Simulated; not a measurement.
Crystal: TiO.

```
Ti O
1.0
     3.03100    0.00000    0.00000
    -1.51550    2.62492    0.00000
     0.00000    0.00000    3.23770
Ti O
1 1
Direct
  0.66667 0.33333 0.00000
  0.00000 0.00000 0.50000
```

| Property | Result |
| --- | --- |
| Program | unnamed code |
| Task | relaxation of cell and atoms |
| Functional | PBEsol0 |
| Potentials or basis | built-in PAW |
| Cutoff | 420 eV (not typed: the program's choice for these potentials) |
| k mesh | 5 × 5 × 4 |
| Occupations | fermi-dirac, width 0.05 eV |
| Spin | no spin polarisation |

At the start: volume 12.88 Å³/atom.

Q: How do energy, volume and symmetry change on relaxing?

A: It ends after 10 steps and the volume is 9.22 Å³/atom (-28.5 %); space group P-6m2 (No. 187, to 0.05 Å).

The path:
```csv
step,energy change (eV),largest force (eV/Å),volume (Å³)
1,0.0000,0.0000,25.76
2,-0.7754,0.0000,23.03
3,-1.3206,0.0000,20.50
4,-1.5027,0.0000,18.15
5,-1.5061,0.0000,18.53
6,-1.5065,0.0000,18.46
7,-1.5065,0.0000,18.46
8,-1.5012,0.0000,18.46
9,-1.5013,0.0000,18.43
10,-1.5012,0.0000,18.43
```

Final structure:
```
CELL_PARAMETERS angstrom
2.76688 0.00000 0.00000
-1.38344 2.39619 0.00000
0.00000 0.00000 2.77982
ATOMIC_POSITIONS crystal
Ti 0.66667 0.33333 0.00000
O 0.00000 0.00000 0.50000
```

Caveat: the k mesh is coarse (spacing up to 0.49 Å⁻¹), so the values aren't converged, least of all with exact exchange; the volume moved by over 15 %; the plane-wave basis is chosen anew once the cell has moved, so the energies of steps on either side of that aren't comparable; the pressure holds a Pulay correction of +0.5 GPa for the finite cutoff; the volume moved by -28 % from the deposited cell, more than functionals usually miss; the PAW data sets come from PBE, with cores solved anew for the run's functional, which leaves a small shift of forces and pressure.

Run time: the PBEsol0 cell relaxation behind this (2 atoms in its input) took 69 s of wall time on one NVIDIA H100 GPU, with 2 threads of AMD EPYC 7R13 (Zen 3). The host was shared with other jobs. The program was a development build.
